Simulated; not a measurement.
BW:

```
W B
1.0
     1.58091   -4.24112    0.00000
     1.58091    4.24112    0.00000
     0.00000    0.00000    3.09513
W B
2 2
Direct
  0.14461 0.85539 0.25000
  0.85539 0.14461 0.75000
  0.43898 0.56102 0.25000
  0.56102 0.43898 0.75000
```

The cell comes from a database or a generator and needn't be the stable form of this composition.

Program: an electronic-structure code. Alike in all runs: task projected density of states; level r2SCAN+U; potentials or basis built-in PAW; no spin polarisation; cell as given; k mesh 9 × 9 × 9; cutoff (eV) 500; smearing fermi-dirac 0.05 eV.

Q: Order these runs on this cell by their pressure, lowest first.
A. U W d U = 4 eV
B. U W d U = 8 eV
C. U W d U = 6 eV

A: A (0.0 GPa), C (1.6 GPa), B (5.2 GPa).

Caveats: U without spin polarisation on a metal has little footing; the PAW data sets come from PBE, with cores solved anew for the run's functional, which leaves a small shift of forces and pressure; the U is typed as a test and isn't derived for this compound; the density of states is complete only up to the lowest level of the last band computed.

Run times: 3 timed runs behind this (inputs of 4 atoms) took 25 to 27 s of wall time each, on 2 threads of Intel Xeon Platinum 8375C (Ice Lake). The hosts were shared, so the times are rough. The program was a development build.
